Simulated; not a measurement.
# SbSBr: a trial structure relaxed, part 2 of 3

Where does SbSBr go from the start given, structure listed in a database for this formula (Pna2_1, No. 33)?

DFT PBE, scalar-relativistic, plane waves, PAW. The steps go on from the part before.

**3. Full relaxation**

Edit input.yaml of step 2 so:

```diff
@@ -21,3 +21,3 @@
 kpoints:
-  mp_grid: { grid: [2, 2, 4] }
+  mp_grid: { grid: [4, 4, 8] }
 hamiltonian:
@@ -25,4 +25,3 @@
 scf:
-  occupations: { method: gaussian, width: 0.1 }
-  lower_state_search: "off"
+  occupations: { method: gaussian, width: 0.02 }
 output:
@@ -31 +30,6 @@
   eigenvalues: true
+relax:
+  adjacent_minimum: "off"
+  f_tol: 0.01
+  max_steps: 80
+  cell: { stress_tol: 0.05 }
```

On the command line:

```console
$ dft run input.yaml --threads 1 --pin off --max-ram 2560MiB --backend cpu --events-out ev --progress --plain --runs-dir out
```

The log of the run:

```text
Warning: RAYON_NUM_THREADS=1 ignored (pool sized by the plan → 1); use --threads N
Engine: dft, aarch64-unknown-linux-gnu
Pseudopotentials: kind: paw
Pseudopotential: Sb, paw, valence charge 15, recommended cutoff 420 eV (normal), Sb.paw
Pseudopotential: S, paw, valence charge 6, recommended cutoff 420 eV (normal), S.paw
Pseudopotential: Br, paw, valence charge 7, recommended cutoff 420 eV (normal), Br.paw
Functional definition: PBE
  parameter kappa = 0.804
  parameter beta = 0.06672455060314922
  exchange = pbe_x(kappa = kappa, mu = beta*pi^2/3)
  correlation = pbe_c(beta = beta)
Crystal: 12 atoms, lattice volume = 338.101 Å³
Basis set: ecut = 420 eV, 6613 PW (Γ), exchange–correlation on 120×144×54 points (8 copies of the dense FFT grid, shifted against one another)
Bands: 68, of which v1, the nominal top of the filled ones, is band 56 counted from 1 (55 counted from 0)
Symmetry: 4 space group operations
Space group: Pna21 (ITA 33), of the structure as read, at distance tolerance 7.0e-5 Å
k-points: 45 of 128 (time reversal used)
Non-local potential: Sb, projectors of the file, l = 0: 2, l = 1: 2, l = 2: 2, l = 3: 2
Non-local potential: S, projectors of the file, l = 0: 2, l = 1: 2, l = 2: 2
Non-local potential: Br, projectors of the file, l = 0: 2, l = 1: 2, l = 2: 2
PAW form: soft (Blöchl's): semilocal exchange-correlation on the pseudo side does not see the compensation charge
PAW one-centre angular grid: Sb, 590 points (default); XC on 64 Gauss nodes
PAW one-centre angular grid: S, 110 points (default); XC on 64 Gauss nodes
PAW one-centre angular grid: Br, 110 points (default); XC on 64 Gauss nodes
Initial density: superposition of atomic densities (neutral atoms: chi_scale 0, normalization atom), corrected by the library's trained network
Initial wavefunctions: pseudopotential atomic-orbital guess
Functional: x = pbe(κ = 0.804, μ = 0.2195149727645171), c = pbe(β = 0.06672455060314922)
SCF iter   1: F=—  HF=-40684.269296 eV  |F-HF|=—  |Δ(HF+E_count)|=         —  Δρ=1.50e-3  dr2=1.29e-2  ethr=1.77e-3  ⟨swp⟩=7.8  Hψ=13106  notcnv=0  defer=3
preconditioner: auto → Resta (q_TF=auto, 2.269 Å⁻¹)  ε∞=4.8  [insulator: Δε(μ)=1.790 eV  Ē_g=8.748 eV  σ=0.020 eV  W_gap=1.00  n_scr=74 (ndim 8)  ℏωp=17.1 eV  f_vac=0.026  D(μ)=0.00/eV (n_scr^D=0)  ε∞_Penn≈4.8]
SCF iter   2: F=—  HF=-40684.268004 eV  |F-HF|=—  |Δ(HF+E_count)|=   1.29e-3  Δρ=7.85e-4  dr2=1.47e-3  ethr=1.15e-5  ⟨swp⟩=2.0  Hψ=6396  notcnv=0  defer=219
SCF iter   3: F=—  HF=-40684.268766 eV  |F-HF|=—  |Δ(HF+E_count)|=   7.63e-4  Δρ=3.70e-4  dr2=3.77e-4  ethr=1.32e-6  ⟨swp⟩=2.8  Hψ=5592  notcnv=0  defer=219
SCF iter   4: F=—  HF=-40684.269114 eV  |F-HF|=—  |Δ(HF+E_count)|=   3.48e-4  Δρ=6.84e-5  dr2=2.99e-5  ethr=3.37e-7  ⟨swp⟩=2.0  Hψ=4404  notcnv=0  defer=219
SCF iter   5: F=—  HF=-40684.269294 eV  |F-HF|=—  |Δ(HF+E_count)|=   1.80e-4  Δρ=2.56e-5  dr2=4.51e-6  ethr=2.67e-8  ⟨swp⟩=2.0  Hψ=4069  notcnv=0  defer=219
SCF iter   6: F=—  HF=-40684.269297 eV  |F-HF|=—  |Δ(HF+E_count)|=   3.12e-6  Δρ=8.11e-6  dr2=3.82e-7  ethr=4.02e-9  ⟨swp⟩=2.0  Hψ=4007  notcnv=0  defer=219
SCF iter   7: F=-40684.269297 eV  HF=-40684.269297 eV  |F-HF|=5.18e-9  |Δ(HF+E_count)|=   3.65e-7  Δρ=3.26e-6  dr2=3.97e-8  ethr=8.93e-11  ⟨swp⟩=10.3  Hψ=14446  notcnv=0
SCF 1 converged in 7 iterations: F = -40684.269297 eV  dr2 = 3.97e-8
relax step   1: F+E_penalty+E_count = -40684.26929725 eV  Δ(F+E_penalty+E_count) = +0.000e0 eV  max|allowed force component| = 2.073e-1 eV/Å  Δτ_max = 0.0000 Å  P = +1.342 GPa  Ω = 338.101 Å³  (7 SCF iters, dr2 threshold 1.00e-7 eV, accepted)
Crystal: 12 atoms, lattice volume = 356.021 Å³
Basis set: ecut = 420 eV, 6959 PW (Γ), exchange–correlation on 120×144×54 points (8 copies of the dense FFT grid, shifted against one another)
Initial density: handed on by an earlier stage of this run
Initial wavefunctions: those handed on with the density
iter 1 solved again at ethr=6.04e-5 eV; its pass at ethr=3.10e-3 eV (dr2=6.77e-2 eV) is discarded
SCF iter   1: F=—  HF=-40684.326511 eV  |F-HF|=—  |Δ(HF+E_count)|=         —  Δρ=3.34e-3  dr2=6.70e-2  ethr=6.04e-5  ⟨swp⟩=2.7  Hψ=16179  notcnv=0
preconditioner: auto → Resta (q_TF=auto, 2.250 Å⁻¹)  ε∞=4.8  [insulator: Δε(μ)=1.755 eV  Ē_g=8.564 eV  σ=0.020 eV  W_gap=1.00  n_scr=74 (ndim 8)  ℏωp=16.7 eV  f_vac=0.054  D(μ)=0.00/eV (n_scr^D=0)  ε∞_Penn≈4.8]
SCF iter   2: F=—  HF=-40684.313231 eV  |F-HF|=—  |Δ(HF+E_count)|=   1.33e-2  Δρ=1.69e-3  dr2=1.30e-2  ethr=5.99e-5  ⟨swp⟩=2.7  Hψ=4247  notcnv=0
SCF iter   3: F=—  HF=-40684.311379 eV  |F-HF|=—  |Δ(HF+E_count)|=   1.85e-3  Δρ=4.33e-4  dr2=1.00e-3  ethr=1.16e-5  ⟨swp⟩=2.5  Hψ=5161  notcnv=0
SCF iter   4: F=—  HF=-40684.311819 eV  |F-HF|=—  |Δ(HF+E_count)|=   4.39e-4  Δρ=1.33e-4  dr2=1.15e-4  ethr=8.96e-7  ⟨swp⟩=2.4  Hψ=4611  notcnv=0
SCF iter   5: F=—  HF=-40684.311863 eV  |F-HF|=—  |Δ(HF+E_count)|=   4.44e-5  Δρ=4.97e-5  dr2=1.46e-5  ethr=1.03e-7  ⟨swp⟩=2.0  Hψ=4236  notcnv=0
SCF iter   6: F=—  HF=-40684.311877 eV  |F-HF|=—  |Δ(HF+E_count)|=   1.41e-5  Δρ=1.44e-5  dr2=1.33e-6  ethr=1.30e-8  ⟨swp⟩=2.0  Hψ=4372  notcnv=0
SCF iter   7: F=-40684.311879 eV  HF=-40684.311879 eV  |F-HF|=1.10e-7  |Δ(HF+E_count)|=   2.03e-6  Δρ=3.69e-6  dr2=7.89e-8  ethr=1.07e-9  ⟨swp⟩=6.1  Hψ=12241  notcnv=0
SCF 2 converged in 7 iterations: F = -40684.311879 eV  dr2 = 7.89e-8
relax step   2: F+E_penalty+E_count = -40684.31187921 eV  Δ(F+E_penalty+E_count) = -4.258e-2 eV  max|allowed force component| = 1.721e-1 eV/Å  Δτ_max = 0.0851 Å  P = -0.377 GPa  Ω = 356.021 Å³  energy of the carried Pulay correction = -2.207e-3 eV  (7 SCF iters, dr2 threshold 1.20e-6 eV, accepted)
Crystal: 12 atoms, lattice volume = 358.739 Å³
Basis set: ecut = 420 eV, 7043 PW (Γ), exchange–correlation on 120×144×54 points (8 copies of the dense FFT grid, shifted against one another)
iter 1 solved again at ethr=3.83e-6 eV; its pass at ethr=3.10e-3 eV (dr2=4.29e-3 eV) is discarded
SCF iter   1: F=—  HF=-40684.328751 eV  |F-HF|=—  |Δ(HF+E_count)|=         —  Δρ=1.37e-3  dr2=4.76e-3  ethr=3.83e-6  ⟨swp⟩=3.0  Hψ=15991  notcnv=0
preconditioner: auto → Resta (q_TF=auto, 2.247 Å⁻¹)  ε∞=4.8  [insulator: Δε(μ)=1.802 eV  Ē_g=8.567 eV  σ=0.020 eV  W_gap=1.00  n_scr=74 (ndim 8)  ℏωp=16.6 eV  f_vac=0.056  D(μ)=0.00/eV (n_scr^D=0)  ε∞_Penn≈4.8]
SCF iter   2: F=—  HF=-40684.327949 eV  |F-HF|=—  |Δ(HF+E_count)|=   8.02e-4  Δρ=7.60e-4  dr2=1.62e-3  ethr=3.83e-6  ⟨swp⟩=1.0  Hψ=3060  notcnv=0
SCF iter   3: F=—  HF=-40684.327697 eV  |F-HF|=—  |Δ(HF+E_count)|=   2.52e-4  Δρ=9.25e-5  dr2=2.21e-5  ethr=1.45e-6  ⟨swp⟩=2.0  Hψ=4462  notcnv=0
SCF iter   4: F=—  HF=-40684.327711 eV  |F-HF|=—  |Δ(HF+E_count)|=   1.36e-5  Δρ=2.40e-5  dr2=3.30e-6  ethr=1.97e-8  ⟨swp⟩=2.0  Hψ=4606  notcnv=0
SCF iter   5: F=-40684.327713 eV  HF=-40684.327713 eV  |F-HF|=4.16e-8  |Δ(HF+E_count)|=   1.98e-6  Δρ=7.37e-6  dr2=4.19e-7  ethr=1.07e-9  ⟨swp⟩=7.0  Hψ=13087  notcnv=0
SCF 3 converged in 5 iterations: F = -40684.327713 eV  dr2 = 4.19e-7
relax step   3: F+E_penalty+E_count = -40684.32771291 eV  Δ(F+E_penalty+E_count) = -1.583e-2 eV  max|allowed force component| = 8.470e-2 eV/Å  Δτ_max = 0.0380 Å  P = -0.214 GPa  Ω = 358.739 Å³  energy of the carried Pulay correction = -2.532e-3 eV  (5 SCF iters, dr2 threshold 1.20e-6 eV, accepted)
[... from here on, the SCF cycles and remarks between the steps are left out ...]
relax step   4: F+E_penalty+E_count = -40684.31297004 eV  Δ(F+E_penalty+E_count) = +1.474e-2 eV  max|allowed force component| = 2.775e-1 eV/Å  Δτ_max = 0.0638 Å  P = +0.628 GPa  Ω = 361.623 Å³  energy of the carried Pulay correction = -2.874e-3 eV  (6 SCF iters, dr2 threshold 4.48e-7 eV, rejected (line search))
relax step   5: F+E_penalty+E_count = -40684.33684672 eV  Δ(F+E_penalty+E_count) = -9.134e-3 eV  max|allowed force component| = 2.718e-2 eV/Å  Δτ_max = 0.0304 Å  P = +0.008 GPa  Ω = 360.758 Å³  energy of the carried Pulay correction = -2.772e-3 eV  (9 SCF iters, accepted)
relax step   6: F+E_penalty+E_count = -40684.33991921 eV  Δ(F+E_penalty+E_count) = -3.072e-3 eV  max|allowed force component| = 1.630e-2 eV/Å  Δτ_max = 0.0348 Å  P = +0.019 GPa  Ω = 362.554 Å³  energy of the carried Pulay correction = -2.984e-3 eV  (7 SCF iters, dr2 threshold 4.62e-8 eV, accepted)
relax step   7: F+E_penalty+E_count = -40684.34286316 eV  Δ(F+E_penalty+E_count) = -2.944e-3 eV  max|allowed force component| = 1.312e-2 eV/Å  Δτ_max = 0.0622 Å  P = +0.028 GPa  Ω = 367.327 Å³  energy of the carried Pulay correction = -3.542e-3 eV  (7 SCF iters, dr2 threshold 1.88e-8 eV, accepted)
relax step   8: F+E_penalty+E_count = -40684.34388108 eV  Δ(F+E_penalty+E_count) = -1.018e-3 eV  max|allowed force component| = 7.170e-3 eV/Å  Δτ_max = 0.0323 Å  P = +0.019 GPa  Ω = 370.035 Å³  energy of the carried Pulay correction = -3.856e-3 eV  (7 SCF iters, dr2 threshold 2.03e-8 eV, accepted)
relax step   9: F+E_penalty+E_count = -40684.34470373 eV  Δ(F+E_penalty+E_count) = -8.226e-4 eV  max|allowed force component| = 6.396e-3 eV/Å  Δτ_max = 0.0402 Å  P = -0.006 GPa  Ω = 373.047 Å³  energy of the carried Pulay correction = -4.202e-3 eV  (7 SCF iters, dr2 threshold 1.44e-8 eV, accepted)
relax step  10: F+E_penalty+E_count = -40684.34328630 eV  Δ(F+E_penalty+E_count) = +1.417e-3 eV  max|allowed force component| = 6.299e-2 eV/Å  Δτ_max = 0.0216 Å  P = +0.059 GPa  Ω = 374.653 Å³  energy of the carried Pulay correction = -4.385e-3 eV  (7 SCF iters, dr2 threshold 9.58e-9 eV, rejected (line search))
relax step  11: F+E_penalty+E_count = -40684.34517474 eV  Δ(F+E_penalty+E_count) = -4.710e-4 eV  max|allowed force component| = 1.738e-2 eV/Å  Δτ_max = 0.0110 Å  P = +0.012 GPa  Ω = 373.037 Å³  energy of the carried Pulay correction = -4.200e-3 eV  (9 SCF iters, accepted)
relax step  12: F+E_penalty+E_count = -40684.34467431 eV  Δ(F+E_penalty+E_count) = +5.004e-4 eV  max|allowed force component| = 4.521e-2 eV/Å  Δτ_max = 0.0356 Å  P = -0.072 GPa  Ω = 372.958 Å³  energy of the carried Pulay correction = -4.191e-3 eV  (7 SCF iters, dr2 threshold 1.89e-8 eV, rejected (line search))
relax step  13: F+E_penalty+E_count = -40684.34587736 eV  Δ(F+E_penalty+E_count) = -7.026e-4 eV  max|allowed force component| = 4.854e-3 eV/Å  Δτ_max = 0.0112 Å  P = +0.000 GPa  Ω = 372.230 Å³  energy of the carried Pulay correction = -4.108e-3 eV  (9 SCF iters, accepted)
Basis set: ecut = 420 eV, 7313 PW (Γ), exchange–correlation on 120×150×54 points (8 copies of the dense FFT grid, shifted against one another)
Initial wavefunctions: pseudopotential atomic-orbital guess (no wavefunctions were taken with the density)
iter 1 solved again at ethr=6.89e-7 eV; its pass at ethr=3.10e-3 eV (dr2=7.72e-4 eV) is discarded
SCF iter   1: F=—  HF=-40684.349959 eV  |F-HF|=—  |Δ(HF+E_count)|=         —  Δρ=5.92e-5  dr2=1.62e-6  ethr=6.89e-7  ⟨swp⟩=3.0  Hψ=21358  notcnv=0
eigensolver tolerance schedule: the retry pair's looser diagonalisation over-reported the residual by 476.14 of it (diagonalisation noise at 0.12 of the residual, at the tolerance the schedule requests for it); recorded, not acted on — ethr = c·dr2/N_el stays at c = 1.0e-1
preconditioner: auto → Resta (q_TF=auto, 2.233 Å⁻¹)  ε∞=4.6  [insulator: Δε(μ)=1.697 eV  Ē_g=8.599 eV  σ=0.020 eV  W_gap=1.00  n_scr=74 (ndim 8)  ℏωp=16.3 eV  f_vac=0.090  D(μ)=0.00/eV (n_scr^D=0)  ε∞_Penn≈4.6]
SCF iter   2: F=—  HF=-40684.350099 eV  |F-HF|=—  |Δ(HF+E_count)|=   1.40e-4  Δρ=3.05e-5  dr2=3.87e-7  ethr=1.45e-9  ⟨swp⟩=3.4  Hψ=7393  notcnv=0
SCF iter   3: F=—  HF=-40684.350103 eV  |F-HF|=—  |Δ(HF+E_count)|=   4.00e-6  Δρ=5.11e-6  dr2=1.66e-8  ethr=3.46e-10  ⟨swp⟩=2.0  Hψ=4680  notcnv=0
SCF iter   4: F=—  HF=-40684.350103 eV  |F-HF|=—  |Δ(HF+E_count)|=   9.88e-8  Δρ=6.43e-7  dr2=7.62e-10  ethr=1.48e-11  ⟨swp⟩=2.0  Hψ=5580  notcnv=0
SCF iter   5: F=-40684.350103 eV  HF=-40684.350103 eV  |F-HF|=6.55e-11  |Δ(HF+E_count)|=  5.09e-10  Δρ=2.22e-7  dr2=9.98e-11  ethr=1.00e-12  ⟨swp⟩=5.3  Hψ=11672  notcnv=0
SCF 14 converged in 5 iterations: F = -40684.350103 eV  dr2 = 9.98e-11
relax step  14: F+E_penalty+E_count = -40684.35010284 eV  Δ(F+E_penalty+E_count) = -4.225e-3 eV  max|allowed force component| = 4.302e-3 eV/Å  Δτ_max = 0.0000 Å  P = +0.003 GPa  Ω = 372.230 Å³  stress off target by 2.00e-2 GPa  SCF on the basis re-selected at this cell (its energy is not comparable with the rows above)  (5 SCF iters)
basis re-selected at this cell: Δ(F+E_penalty+E_count) = -4.225e-3 eV, ΔP = +0.003 GPa vs the last step (what re-selecting the basis moved, of the pressure what is left beyond the Pulay correction that the steps carried, after the strain that the cell walked since its last selection, with what the two solves' SCF thresholds leave and, on support functions, any second-order correction that the steps lacked; it is no measure of the basis error at this ecutwfc). The dense FFT grid was sized anew with the basis: this SCF ran on 60×75×27 points, the steps before it on 60×72×27, so part of this shift can come from that change (see relax.cell in the input reference). This SCF's stress stands 2.00e-2 GPa from its target on what of the cell is left free (relax.cell.stress_tol is 5.00e-2 GPa) and its largest allowed force component is 4.30e-3 eV/Å (relax.f_tol is 1.00e-2 eV/Å): within both
SCF converged after 5 iterations
Free energy (F): -40684.350103 eV
Harris-Foulkes:  -40684.350103 eV  (|F-HF|=6.55e-11)
Internal energy: -40684.350103 eV  (E = F + TS)
E sigma→0 (E₀):  -40684.350103 eV
Fermi energy:    4.841425 eV
--- Per-component energies (eV) ---
  E_band       = -1070.995874
  E_kinetic    = 1775.475772
  E_local      = -10586.359974  (includes V_loc(G=0)·N_el)
  E_nonlocal   = 1840.637613
  E_hartree    = 4536.047943
  E_xc         = -1994.637985
  E_vxc        = -1140.918920  (∫ρ·V_xc dr)
  E_paw        = -29682.737575  (= ΣΔE_a)
  E_vpaw       = -2031.926184  (= ΣTr[D̂ρ^β])
  E_aug_tail   = -0.000000  (compensation charges beyond the density's cutoff)
  E_ewald      = -6572.775895
  E_smearing   = -0.000000  (= −TS)
  E_closure    = 0.000000  (closes the sum)
  Σ components = -40684.350103   (vs F -40684.350103, Δ=0.00e0)
--- Forces (eV/Å), atoms counted from 1 ---
  atom   1  Sb     0.00268814    -0.00336819    -0.00002686
  atom   2  Sb    -0.00268814     0.00336819    -0.00002686
  atom   3  Sb    -0.00268814    -0.00336819    -0.00002686
  atom   4  Sb     0.00268814     0.00336819    -0.00002686
  atom   5  S     -0.00430222    -0.00211754     0.00008572
  atom   6  S      0.00430222     0.00211754     0.00008572
  atom   7  S      0.00430222    -0.00211754     0.00008572
  atom   8  S     -0.00430222     0.00211754     0.00008572
  atom   9  Br     0.00155812    -0.00048570    -0.00005952
  atom  10  Br    -0.00155812     0.00048570    -0.00005952
  atom  11  Br    -0.00155812    -0.00048570    -0.00005952
  atom  12  Br     0.00155812     0.00048570    -0.00005952
  max |Σ_I F_I| component: 2.68e-6 eV/Å
--- Stress (GPa, compression-positive) ---
        0.001246      -0.000000      -0.000000
       -0.000000       0.020040       0.000000
       -0.000000       0.000000      -0.012253
  P = ⅓ Tr σ = 0.0030 GPa (0.030 kbar)
--- Band table (eV; the first three rows and the last of 45) ---
  k-point 0: bands = ["-24.8364", "-24.8364", "-24.8357", "-24.8357", "-24.8267", "-24.8267", "-24.8265", "-24.8265", "-24.7742", "-24.7742", "-24.7708", "-24.7708", "-24.7669", "-24.7669", "-24.7571", "-24.7571", "-24.7553", "-24.7551", "-24.7545", "-24.7543", "-10.1724", "-9.9308", "-9.8887", "-9.7749", "-9.1610", "-8.9527", "-7.6350", "-7.6236", "-4.7345", "-4.5039", "-2.9453", "-2.6480", "0.0134", "0.1290", "0.8691", "1.0422", "1.2997", "1.3117", "1.3207", "1.5180", "2.1769", "2.3040", "2.4657", "2.5846", "2.6010", "2.7073", "2.7719", "2.8385", "2.8650", "2.8834", "2.9545", "2.9635", "3.1251", "3.6228", "3.7276", "3.9650", "5.6899", "5.8654", "6.6246", "6.7015", "6.9101", "7.0036", "7.0376", "7.0480", "7.8032", "8.2475", "8.3466", "8.7302"]
  k-point 1: bands = ["-24.8351", "-24.8351", "-24.8345", "-24.8345", "-24.8275", "-24.8275", "-24.8273", "-24.8272", "-24.7738", "-24.7738", "-24.7709", "-24.7709", "-24.7673", "-24.7673", "-24.7586", "-24.7586", "-24.7539", "-24.7538", "-24.7538", "-24.7536", "-10.1038", "-9.8730", "-9.8497", "-9.7417", "-9.0945", "-8.8992", "-7.6149", "-7.6078", "-4.7514", "-4.5609", "-3.0045", "-2.7745", "0.0085", "0.2175", "0.4375", "0.4839", "1.0682", "1.2539", "1.3966", "1.6460", "1.8003", "1.9897", "2.1318", "2.2413", "2.4758", "2.6362", "2.7105", "2.8050", "2.8558", "2.9527", "3.0309", "3.0606", "3.5140", "3.7449", "3.8140", "3.8514", "6.1487", "6.3112", "6.6492", "6.7568", "6.7634", "6.9434", "7.2026", "7.4968", "8.0062", "8.2174", "8.3355", "8.6721"]
  k-point 2: bands = ["-24.8322", "-24.8322", "-24.8321", "-24.8320", "-24.8295", "-24.8295", "-24.8290", "-24.8289", "-24.7730", "-24.7730", "-24.7712", "-24.7712", "-24.7678", "-24.7678", "-24.7611", "-24.7611", "-24.7521", "-24.7520", "-24.7519", "-24.7518", "-9.9266", "-9.7519", "-9.7334", "-9.6587", "-8.8891", "-8.7392", "-7.6152", "-7.6121", "-4.7653", "-4.6700", "-3.2451", "-3.1658", "-0.1845", "-0.0743", "-0.0460", "0.4333", "0.4974", "0.8093", "1.4389", "1.4760", "1.4881", "1.5704", "1.6849", "2.0052", "2.1370", "2.4883", "2.7468", "2.7540", "2.8674", "2.9672", "3.0735", "3.1148", "3.4998", "3.6046", "3.6588", "3.9162", "6.4411", "6.6512", "6.8691", "7.0525", "7.1588", "7.1622", "7.8277", "7.8280", "8.1875", "8.2400", "8.5612", "8.5687"]
  k-point 44: bands = ["-24.8323", "-24.8323", "-24.8323", "-24.8323", "-24.8279", "-24.8279", "-24.8279", "-24.8279", "-24.7721", "-24.7721", "-24.7721", "-24.7721", "-24.7659", "-24.7659", "-24.7659", "-24.7659", "-24.7497", "-24.7497", "-24.7497", "-24.7497", "-9.5829", "-9.5829", "-9.5829", "-9.5829", "-8.1119", "-8.1119", "-8.1119", "-8.1119", "-4.2831", "-4.2831", "-4.2831", "-4.2831", "-0.4066", "-0.4066", "-0.4066", "-0.4066", "0.8252", "0.8252", "0.8252", "0.8252", "1.6390", "1.6390", "1.6390", "1.6390", "2.5342", "2.5342", "2.5342", "2.5342", "2.7426", "2.7426", "2.7426", "2.7426", "3.3263", "3.3263", "3.3263", "3.3263", "6.9762", "6.9762", "6.9763", "6.9763", "7.7704", "7.7704", "7.7704", "7.7704", "8.4510", "8.4510", "8.4510", "8.4510"]
--- Relaxed structure (13 steps of the walk, 10 accepted, 1 SCFs on fresh bases) ---
  F+E_penalty+E_count = -40684.35010284 eV   max|allowed force component| = 4.302e-3 eV/Å   (the final SCF, on the basis selected at the relaxed cell)
  cell:  # Å, volume = 372.2297 Å³
    - [8.579200330487613, -3.773550664898247e-17, -8.963357158917463e-18]
    - [-4.4831981031646525e-17, 10.869921112273618, 6.939112327899758e-33]
    - [-4.1985640492001045e-18, 2.7358750198662107e-33, 3.991515562054741]
  atoms:
    - { symbol: Sb, position: [0.5975880568828478, 0.37083844681268, 0.26206133393836967] }
    - { symbol: Sb, position: [0.402411943117152, 0.6291615531873199, 0.7620613339383698] }
    - { symbol: Sb, position: [0.9024119431171522, 0.8708384468126802, 0.7620613339383698] }
    - { symbol: Sb, position: [0.09758805688284788, 0.12916155318731995, 0.26206133393836967] }
    - { symbol: S, position: [0.3349174657221617, 0.4706150659143124, 0.2620629555398727] }
    - { symbol: S, position: [0.6650825342778384, 0.5293849340856875, 0.7620629555398726] }
    - { symbol: S, position: [0.16508253427783834, 0.9706150659143125, 0.7620629555398726] }
    - { symbol: S, position: [0.8349174657221615, 0.02938493408568739, 0.2620629555398727] }
    - { symbol: Br, position: [0.04189951018869657, 0.7050565525382658, 0.2620757105217576] }
    - { symbol: Br, position: [0.9581004898113037, 0.2949434474617338, 0.7620757105217578] }
    - { symbol: Br, position: [0.4581004898113034, 0.20505655253826607, 0.7620757105217578] }
    - { symbol: Br, position: [0.5418995101886964, 0.7949434474617336, 0.2620757105217576] }
```

It took 35 min on 1 thread of Arm Neoverse V1, shared host; peak memory 1 GiB.

Relaxation path:

| step | energy from step 1 (eV/cell) | largest force component (eV/Å) | pressure (GPa) | volume (Å³) |
| --- | --- | --- | --- | --- |
| 1 | 0.0000 | 0.2073 | 1.34 | 338.10 |
| 2 | -0.0426 | 0.1721 | -0.38 | 356.02 |
| 3 | -0.0584 | 0.0847 | -0.21 | 358.74 |
| 4 | -0.0437 | 0.2775 | 0.63 | 361.62 |
| 5 | -0.0675 | 0.0272 | 0.01 | 360.76 |
| 6 | -0.0706 | 0.0163 | 0.02 | 362.55 |
| 7 | -0.0736 | 0.0131 | 0.03 | 367.33 |
| 8 | -0.0746 | 0.0072 | 0.02 | 370.03 |
| 9 | -0.0754 | 0.0064 | -0.01 | 373.05 |
| 10 | -0.0740 | 0.0630 | 0.06 | 374.65 |
| 11 | -0.0759 | 0.0174 | 0.01 | 373.04 |
| 12 | -0.0754 | 0.0452 | -0.07 | 372.96 |
| 13 | -0.0766 | 0.0049 | 0.00 | 372.23 |
| 14 | -0.0808 | 0.0043 | 0.00 | 372.23 |

Step 1 is the start. Step 14 repeats the geometry before it on a plane-wave basis chosen anew for that cell, so its energy need not be comparable with the rows above. Steps 4, 10, 12 were tried and not accepted.

|  | before | after | change |
| --- | --- | --- | --- |
| a (Å) | 8.470 | 8.579 | +1.3 % |
| b (Å) | 10.062 | 10.870 | +8.0 % |
| c (Å) | 3.967 | 3.992 | +0.6 % |
| volume (Å³/atom) | 28.18 | 31.02 | +10.1 % |
| shortest distance (Å) | 2.484 | 2.501 | +0.7 % |
| space group (0.01 Å) | Pna2_1 | Pnma | changed |

The end holds layers, chains or molecules that no bond joins, and this functional has no dispersion term, so the space between them comes out too large.

(Continued in part 3 of 3.)
